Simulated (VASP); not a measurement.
Runs of VASP 6.6.1 on In2Au. It takes space group Fm-3m (No. 225, cubic). Conventional cell: a = 6.502 Å, b = 6.502 Å, c = 6.502 Å, α = 90.00°, β = 90.00°, γ = 90.00°. Au (site symmetry m-3m) is surrounded by 8 In at 2.82 Å. In (site symmetry -43m) has 4 Au at 2.82 Å as nearest neighbours. 

```csv
task,level,potentials or basis,spin,cell,k mesh,cutoff (eV),gap on the mesh (eV),pressure (GPa),relaxed volume (Å³/atom)
band structure,PBEsol,"VASP PAW PBE potentials, release 64 (Au, In_d)",off,as given,7 × 7 × 7,520,-,1.4,-
relaxation of cell and atoms,LDA,"VASP PAW LDA potentials, release 64 (Au, In_d)",off,relaxed,7 × 7 × 7,600,none,0.0,(b)
band structure,LDA,"VASP PAW LDA potentials, release 64 (Au, In_d)",off,as given,7 × 7 × 7,520,-,-0.7,-
band structure,LDA,"VASP PAW LDA potentials, release 64 (Au, In_d)","SOC, no magnetisation",as given,5 × 5 × 5,520,-,(a),-
relaxation of cell and atoms,PBEsol,"VASP PAW PBE potentials, release 64 (Au, In_d)",off,relaxed,7 × 7 × 7,600,none,0.0,23.45
```

Alike in all rows: smearing fermi-dirac 0.05 eV.

Task: Fill in the values left out.

Result: (a) -1.2; (b) 22.63.

Caveats: the PAW data sets were made with another functional, which shifts forces and pressure a little (some runs); spin-orbit coupling is left out, which moves the levels of the heavy elements (some runs).

A k mesh can miss the band edges, and rows without SOC leave out spin-orbit coupling on Au, In.

A gap of «none» marks a metal or a gap under the smearing width.

Runs at the PBE level aren't shown here.

Wall time of the runs with 3 atoms in the input: LDA cell relaxation, 56 s; PBEsol cell relaxation, 75 s; LDA band structure, 80 s; PBEsol band structure, 2.3 min; LDA band structure with spin-orbit coupling, 8.5 min. They ran on one MPI rank of AMD EPYC 9R45 (Zen 5). Launch command of the longest: `mpirun -np 1 vasp_ncl > vasp.out`. Each time covers all that its run computed. The hosts were shared, so the times are rough.
